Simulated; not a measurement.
Crystal: Mg3Sb2.

```
Sb Mg
1.0
     4.58200    0.00000    0.00000
    -2.29100    3.96813    0.00000
     0.00000    0.00000    7.24400
Sb Mg
2 3
Direct
  0.66667 0.33333 0.76500
  0.33333 0.66667 0.23500
  0.00000 0.00000 0.00000
  0.66667 0.33333 0.37000
  0.33333 0.66667 0.63000
```

```yaml
Program: an electronic-structure code
Task: relaxation of cell and atoms
Functional: PBE
Potentials_or_basis: built-in PAW
Cutoff: "420 eV (not typed: the program's choice for these potentials)"
k_mesh: 7 × 7 × 4
Occupations: fermi-dirac, width 0.05 eV
Spin: no spin polarisation
```

At the start: volume 26.34 Å³/atom.

Q: How do energy, volume and symmetry change on relaxing?

A: It ends after 5 steps and the volume is 26.60 Å³/atom (+1.0 %); space group P-3m1 (No. 164, to 0.05 Å).

Step by step:
```
step  energy change (eV)  largest force (eV/Å)  volume (Å³)
   1              0.0000                0.4784       131.71
   2             -0.0113                0.3655       133.58
   3             -0.0370                0.0290       133.13
   4             -0.0372                0.0018       133.00
   5             -0.0373                0.0018       133.00
```

Final structure:
```
Sb Mg
1.0
     4.59720    0.00000    0.00000
    -2.29860    3.98129    0.00000
     0.00000    0.00000    7.26646
Sb Mg
2 3
Direct
  0.66667 0.33333 0.77435
  0.33333 0.66667 0.22565
  0.00000 0.00000 0.00000
  0.66667 0.33333 0.36755
  0.33333 0.66667 0.63245
```

Caveat: the plane-wave basis is chosen anew once the cell has moved, so the energies of steps on either side of that aren't comparable.

Cost: the PBE cell relaxation behind this (5 atoms in its input) took 23 s (wall time) on 2 threads of Arm Neoverse V1, with a peak memory of 0.45 GiB. The command was `dft run input.yaml --threads 2 --pin off --max-ram 5632MiB --backend cpu --events-out ev --progress --plain --runs-dir out`. The host was shared, and the program was a development build.
